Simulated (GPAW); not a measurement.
# SiC (Moissanite) (P6_3mc) in GPAW: settings compared

Aim: see how the results for SiC (Moissanite) move with the level of theory and the settings. Levels: TPSS+D3, BLYP+D3. Tasks: relaxation of cell and atoms.

All numbers are computed with GPAW 26.7.0; they aren't measurements. Logs are shortened: lines on timing, memory, paths and dates and some standing lists are left out, and cuts for length are marked. The log counts tension as positive stress, the text compression.

## (1) The structure

The structure is hexagonal, space group P6_3mc (No. 186). Conventional cell: a = 3.076 Å, b = 3.076 Å, c = 5.048 Å, α = 90.00°, β = 90.00°, γ = 120.00°. Si (site symmetry 3m) has 4 C at 1.87 to 1.94 Å as nearest neighbours. Around C (site symmetry 3m) lie 4 Si at 1.87 to 1.94 Å.

## (2) Relaxation of cell and atoms, TPSS+D3

Contents of run.py:

```python
from ase.calculators.mixing import SumCalculator
from ase.filters import FrechetCellFilter
from ase.io import read, write
from ase.optimize import FIRE
from dftd3.ase import DFTD3
from gpaw import GPAW, PW

atoms = read('SiC.cif')

calc = GPAW(mode=PW(800),
            xc='MGGA_X_TPSS+MGGA_C_TPSS',
            kpts={'size': (7, 7, 4), 'gamma': True},
            occupations={'name': 'fermi-dirac', 'width': 0.05},
            nbands=18,
            convergence={'density': 1e-05, 'energy': 1e-05},
            eigensolver='davidson',
            maxiter=150,
            txt='gpaw.txt')
atoms.calc = SumCalculator([calc, DFTD3(method='tpss', damping='d3zero')])
opt = FIRE(FrechetCellFilter(atoms), trajectory='relax.traj', logfile='-')
done = opt.run(fmax=0.02, steps=40)
calc.write('gs.gpw')
write('result.traj', atoms)
print('Converged:', done)
print('Cell:', atoms.cell.cellpar().round(4))
print('Volume:', round(atoms.get_volume(), 4))
print(atoms.get_scaled_positions().round(5))
```

Contents of SiC.cif:

```cif
data_SiC
_cell_length_a 3.07600000
_cell_length_b 3.07600000
_cell_length_c 5.04800000
_cell_angle_alpha 90.00000000
_cell_angle_beta 90.00000000
_cell_angle_gamma 120.00000000
_space_group_name_H-M_alt 'P1'
_space_group_name_Hall 'P 1'
_space_group_IT_number 1
loop_
_space_group_symop_operation_xyz
'x,y,z'
loop_
_atom_site_label
_atom_site_type_symbol
_atom_site_symmetry_multiplicity
_atom_site_Wyckoff_symbol
_atom_site_fract_x
_atom_site_fract_y
_atom_site_fract_z
_atom_site_occupancy
Si1 Si 1 a 0.6666666667 0.3333333333 0.5000000000 1
Si2 Si 1 a 0.3333333333 0.6666666667 0.0000000000 1
C1 C 1 a 0.6666666667 0.3333333333 0.8850000000 1
C2 C 1 a 0.3333333333 0.6666666667 0.3850000000 1
```

Potentials or basis: GPAW PAW data sets (gpaw-data 1.2.1), pw.

Started as:

```
OMP_NUM_THREADS=1 python run.py
```

gpaw.txt:

```text
__  _  _
 | _ |_)|_||  |
 |__||  | ||/\| - 26.7.0

Input parameters:
  mode=PW(ecut=800.0),
  convergence={'density': 1e-05, 'energy': 1e-05},
  eigensolver=Davidson(niter=2),
  kpts=MonkhorstPack(size=(7, 7, 4), gamma=True),
  maxiter=150,
  nbands=18,
  occupations=Occupations(name='fermi-dirac', width=0.05),
  xc=XC(name='MGGA_X_TPSS+MGGA_C_TPSS')

Diagonalizing LCAO Hamiltonian
Converting LCAO to pw mode

           C

           Si
        C

        Si

Atoms  # Å, Bohr magnetons
|   | symbol |         x |        y |        z |    initial magnetic moments |
|---|--------|-----------|----------|----------|-----------------------------|
| 0 |     Si |  1.538000 | 0.887965 | 2.524000 | ( 0.0000,  0.0000,  0.0000) |
| 1 |     Si | -0.000000 | 1.775929 | 0.000000 | ( 0.0000,  0.0000,  0.0000) |
| 2 |      C |  1.538000 | 0.887965 | 4.467480 | ( 0.0000,  0.0000,  0.0000) |
| 3 |      C | -0.000000 | 1.775929 | 1.943480 | ( 0.0000,  0.0000,  0.0000) |

Unit cell  # Å
| periodic |         x |        y |        z |  lengths |     angles |
|----------|-----------|----------|----------|----------|------------|
|      yes |  3.076000 | 0.000000 | 0.000000 | 3.076000 |  90.000000 |
|      yes | -1.538000 | 2.663894 | 0.000000 | 3.076000 |  90.000000 |
|      yes |  0.000000 | 0.000000 | 5.048000 | 5.048000 | 120.000000 |

Number of symmetries: 6
Symmetry operations  # r_c * U_cc + t_c -> r_c
|   | kind |            matrix            |
|---|------|------------------------------|
| 0 |  σ   |  1, 1, 0,  0,-1, 0,  0, 0, 1 |
| 1 |  E   |  1, 0, 0,  0, 1, 0,  0, 0, 1 |
| 2 |  C3  |  0, 1, 0, -1,-1, 0,  0, 0, 1 |
| 3 |  σ   |  0,-1, 0, -1, 0, 0,  0, 0, 1 |
| 4 |  σ   | -1, 0, 0,  1, 1, 0,  0, 0, 1 |
| 5 |  C3  | -1,-1, 0,  1, 0, 0,  0, 0, 1 |
[... 125 lines left out ...]
convergence criteria:
- Maximum integral of absolute [dens]ity change: 1e-05 electrons / valence electron
- Maximum [total energy] change in last 3 cyles: 1e-05 eV / valence electron
- Maximum integral of absolute [eigenst]ate change: 4e-08 eV^2 / valence electron
maximum number of iterations: 150

SCF iterations
|iter     | |      energy | eigst |  dens |
|---------|-|-------------|-------|-------|
|iter:   1| |  133.293309 | +3.10 |       |
|iter:   2| |  -44.460343 | +0.44 | -0.97 |
|iter:   3| |-46398.049421 | +4.01 | -0.57 |
|iter:   4| |   11.280385 | +2.83 | +1.24 |
|iter:   5| |  -23.224008 | +1.67 | -0.14 |
|iter:   6| |  -41.268048 | +0.42 | -0.93 |
|iter:   7| |  -41.910901 | -1.12 | -1.05 |
|iter:   8| |  -42.963151 | -1.31 | -1.14 |
|iter:   9| |  -42.674129 | -3.30 | -0.82 |
|iter:  10| |  -41.523009 | -0.88 | -0.84 |
|iter:  11| |  -41.681631 | -2.93 | -1.62 |
|iter:  12| |  -41.655080 | -2.61 | -1.50 |
|iter:  13| |  -41.665302 | -2.08 | -1.79 |
|iter:  14| |  -41.655750 | -4.05 | -1.80 |
|iter:  15| |  -41.651102 | -3.48 | -1.97 |
|iter:  16| |  -41.651079 | -4.06 | -2.51 |
|iter:  17| |  -41.651111c| -6.08 | -3.72 |
|iter:  18| |  -41.651112c| -7.25 | -4.07 |
|iter:  19| |  -41.651112c| -8.43c| -4.62 |
|iter:  20| |  -41.651112c| -9.65c| -5.15c|

Converged in 20 steps
Energy contributions relative to reference atoms: (reference = -17827.944731)

Energy contributions:
  Kinetic:          28.118600
  Coulomb:         -22.980111
  Zero:             -0.061136
  External:          0.000000
  Xc:              -46.728465
  Entropy:          -0.000000
  Spinorbit:         0.000000
  ----------------------------
  Free energy:     -41.651112
  Extrapolated:    -41.651112
[... 213 lines left out ...]
SCF iterations
|iter     | |      energy | eigst |  dens |
|---------|-|-------------|-------|-------|
|iter:   1| | -154.505978 |       |       |
|iter:   2| |  -41.610168 | -0.10 | -1.00 |
|iter:   3| |  -41.680868 | -1.76 | -1.83 |
|iter:   4| |  -41.675831 | -3.25 | -1.88 |
|iter:   5| |  -41.671699 | -3.65 | -2.03 |
|iter:   6| |  -41.671664 | -3.82 | -2.36 |
|iter:   7| |  -41.671247 | -5.34 | -2.47 |
|iter:   8| |  -41.670952 | -4.70 | -2.61 |
|iter:   9| |  -41.670987 | -6.39 | -3.02 |
|iter:  10| |  -41.670988c| -6.31 | -3.09 |
|iter:  11| |  -41.670987c| -7.59c| -3.19 |
|iter:  12| |  -41.670973c| -5.87 | -3.23 |
|iter:  13| |  -41.670973c| -6.97 | -3.69 |
|iter:  14| |  -41.670973c| -8.81c| -4.74 |
|iter:  15| |  -41.670973c| -9.99c| -5.19c|

Converged in 15 steps
Energy contributions relative to reference atoms: (reference = -17827.944731)

Energy contributions:
  Kinetic:          27.967029
  Coulomb:         -22.875467
  Zero:             -0.060980
  External:          0.000000
  Xc:              -46.701556
  Entropy:          -0.000000
  Spinorbit:         0.000000
  ----------------------------
  Free energy:     -41.670973
  Extrapolated:    -41.670973
[... 33 lines left out ...]
Stress tensor  # eV/Ang^3
|         x |         y |         z |
|-----------|-----------|-----------|
| -0.024556 | -0.000000 |  0.000000 |
| -0.000000 | -0.024556 | -0.000000 |
|  0.000000 | -0.000000 | -0.007118 |

Forces  # eV/Ang
|        x |       y |        z |
|----------|---------|----------|
| -0.00000 | 0.00000 |  0.52722 |  # Si   0
|  0.00000 | 0.00000 |  0.52721 |  # Si   1
| -0.00000 | 0.00000 | -0.52711 |  # C    2
|  0.00000 | 0.00000 | -0.52715 |  # C    3

Interpolating wave functions to new cell

           C

           Si
        C
[... 717 lines left out ...]
Stress tensor  # eV/Ang^3
|         x |         y |         z |
|-----------|-----------|-----------|
| -0.008757 | -0.000000 | -0.000000 |
| -0.000000 | -0.008757 |  0.000000 |
| -0.000000 |  0.000000 | -0.033756 |

Forces  # eV/Ang
|        x |       y |        z |
|----------|---------|----------|
|  0.00000 | 0.00000 | -0.37246 |  # Si   0
| -0.00000 | 0.00000 | -0.37248 |  # Si   1
|  0.00000 | 0.00000 |  0.37245 |  # C    2
| -0.00000 | 0.00000 |  0.37247 |  # C    3

Interpolating wave functions to new cell

           C

           Si
        C
[... 159 lines left out ...]
SCF iterations
|iter     | |      energy | eigst |  dens |
|---------|-|-------------|-------|-------|
|iter:   1| | -149.339167 |       |       |
|iter:   2| |  -41.612388 | -0.06 | -1.00 |
|iter:   3| |  -41.687303 | -1.74 | -1.96 |
|iter:   4| |  -41.686250 | -3.24 | -2.06 |
|iter:   5| |  -41.684003 | -3.86 | -2.15 |
|iter:   6| |  -41.683847 | -3.91 | -2.49 |
|iter:   7| |  -41.683817 | -6.10 | -2.85 |
|iter:   8| |  -41.683722c| -5.24 | -2.91 |
|iter:   9| |  -41.683727c| -6.86 | -3.50 |
|iter:  10| |  -41.683729c| -6.64 | -3.65 |
|iter:  11| |  -41.683730c| -7.74c| -4.31 |
|iter:  12| |  -41.683729c| -8.43c| -4.54 |
|iter:  13| |  -41.683729c| -9.96c| -5.12c|

Converged in 13 steps
Energy contributions relative to reference atoms: (reference = -17827.944731)

Energy contributions:
  Kinetic:          27.744655
  Coulomb:         -22.722200
  Zero:             -0.060638
  External:          0.000000
  Xc:              -46.645546
  Entropy:          -0.000000
  Spinorbit:         0.000000
  ----------------------------
  Free energy:     -41.683729
  Extrapolated:    -41.683729
[... 213 lines left out ...]
SCF iterations
|iter     | |      energy | eigst |  dens |
|---------|-|-------------|-------|-------|
|iter:   1| | -154.487297 |       |       |
|iter:   2| |  -41.618217 | -0.10 | -1.00 |
|iter:   3| |  -41.690394 | -1.75 | -1.95 |
|iter:   4| |  -41.688917 | -3.26 | -2.05 |
|iter:   5| |  -41.686770 | -3.87 | -2.16 |
|iter:   6| |  -41.686731 | -3.95 | -2.53 |
|iter:   7| |  -41.686665c| -6.10 | -2.77 |
|iter:   8| |  -41.686550 | -5.20 | -2.86 |
|iter:   9| |  -41.686560c| -7.12 | -3.40 |
|iter:  10| |  -41.686561c| -6.43 | -3.47 |
|iter:  11| |  -41.686561c| -8.16c| -3.77 |
|iter:  12| |  -41.686560c| -6.94 | -3.80 |
|iter:  13| |  -41.686560c| -8.32c| -4.32 |
|iter:  14| |  -41.686560c| -9.83c| -5.09c|

Converged in 14 steps
Energy contributions relative to reference atoms: (reference = -17827.944731)

Energy contributions:
  Kinetic:          27.734006
  Coulomb:         -22.714071
  Zero:             -0.060616
  External:          0.000000
  Xc:              -46.645878
  Entropy:          -0.000000
  Spinorbit:         0.000000
  ----------------------------
  Free energy:     -41.686560
  Extrapolated:    -41.686560
[... 1266 lines left out ...]
Stress tensor  # eV/Ang^3
|         x |         y |         z |
|-----------|-----------|-----------|
| -0.016533 | -0.000000 | -0.000000 |
| -0.000000 | -0.016533 | -0.000000 |
| -0.000000 | -0.000000 | -0.017842 |

Forces  # eV/Ang
|        x |       y |        z |
|----------|---------|----------|
|  0.00000 | 0.00000 |  0.06738 |  # Si   0
|  0.00000 | 0.00000 |  0.06738 |  # Si   1
|  0.00000 | 0.00000 | -0.06737 |  # C    2
| -0.00000 | 0.00000 | -0.06738 |  # C    3

Interpolating wave functions to new cell

           C

           Si
        C
[... 226 lines left out ...]
Stress tensor  # eV/Ang^3
|         x |         y |         z |
|-----------|-----------|-----------|
| -0.016462 | -0.000000 | -0.000000 |
| -0.000000 | -0.016462 | -0.000000 |
|  0.000000 | -0.000000 | -0.017984 |

Forces  # eV/Ang
|        x |       y |        z |
|----------|---------|----------|
|  0.00000 | 0.00000 |  0.06204 |  # Si   0
|  0.00000 | 0.00000 |  0.06204 |  # Si   1
|  0.00000 | 0.00000 | -0.06204 |  # C    2
| -0.00000 | 0.00000 | -0.06205 |  # C    3

Interpolating wave functions to new cell

           C

           Si
        C
[... 226 lines left out ...]
Stress tensor  # eV/Ang^3
|         x |         y |         z |
|-----------|-----------|-----------|
| -0.016378 | -0.000000 |  0.000000 |
| -0.000000 | -0.016378 | -0.000000 |
|  0.000000 | -0.000000 | -0.018155 |

Forces  # eV/Ang
|        x |       y |        z |
|----------|---------|----------|
|  0.00000 | 0.00000 |  0.05560 |  # Si   0
| -0.00000 | 0.00000 |  0.05560 |  # Si   1
| -0.00000 | 0.00000 | -0.05561 |  # C    2
| -0.00000 | 0.00000 | -0.05561 |  # C    3

Interpolating wave functions to new cell

           C

           Si
        C
[... 727 lines left out ...]
Forces  # eV/Ang
|        x |        y |        z |
|----------|----------|----------|
|  0.00000 |  0.00000 |  0.03027 |  # Si   0
|  0.00000 | -0.00000 |  0.03027 |  # Si   1
| -0.00000 | -0.00000 | -0.03030 |  # C    2
| -0.00000 |  0.00000 | -0.03030 |  # C    3

# Writing to gs.gpw (mode='')
```

Wall time 16 min (1 thread of Intel Xeon 6975P-C (Granite Rapids), shared host); peak memory 0.78 GiB.

What came out:

```yaml
Free_energy: -42.4536 eV
Relaxed_volume: 10.35 Å³/atom
Relaxed_cell: a = 3.078 Å, b = 3.078 Å, c = 5.046 Å, α = 90.00°, β = 90.00°, γ = 120.00°
Space_group_after_relaxing_to_0.05_Å: P6_3mc (No. 186)
Energy_gained_by_relaxing: 8.9 meV/atom
Ionic_steps: 17
Pressure_after_relaxing: 0.0 GPa
Largest_force_after_relaxing: 0.018 eV/Å
Band_gap_on_the_k_mesh: 2.57 eV, indirect (least direct gap 4.09 eV)
Dispersion_energy_per_atom: -0.191 eV
```

Forces in eV/Å, atoms in the order of the input:
```
Si   0.000  0.000  0.018
Si   0.000  0.000  0.018
C    0.000  0.000 -0.018
C    0.000  0.000 -0.018
```

Step by step:
```tsv
step	energy change (eV)	largest force (eV/Å)	pressure (GPa)	volume (Å³)
1	0.0000	0.7452	0.43	41.36
2	-0.0194	0.5151	0.24	41.37
3	-0.0351	0.0855	0.05	41.39
4	-0.0258	0.4287	0.02	41.40
5	-0.0276	0.3846	0.01	41.40
6	-0.0306	0.3020	-0.01	41.40
7	-0.0335	0.1912	-0.03	41.40
8	-0.0353	0.0647	-0.03	41.40
9	-0.0354	0.0636	-0.02	41.40
10	-0.0354	0.0622	-0.02	41.40
11	-0.0354	0.0594	-0.02	41.40
12	-0.0354	0.0553	-0.02	41.40
13	-0.0355	0.0499	-0.02	41.40
14	-0.0355	0.0435	-0.02	41.40
15	-0.0355	0.0361	-0.02	41.40
16	-0.0356	0.0279	-0.02	41.40
17	-0.0356	0.0182	-0.02	41.40
```

Final structure:
```
Si C
1.0
     3.07780    0.00000    0.00000
    -1.53890    2.66545    0.00000
     0.00000    0.00000    5.04638
Si C
2 2
Direct
  0.66667 0.33333 0.50441
  0.33333 0.66667 0.00441
  0.66667 0.33333 0.88059
  0.33333 0.66667 0.38059
```

Caveat: the real-space grid changes only in steps as the cell moves; the PAW data sets were made with another functional, which shifts forces and pressure a little; an odd mesh through Γ misses points on the zone boundary, where band edges often lie. TPSS opens gaps a little over a GGA but as a rule still falls short of measured ones.

(Continued in part 2 of 2.)
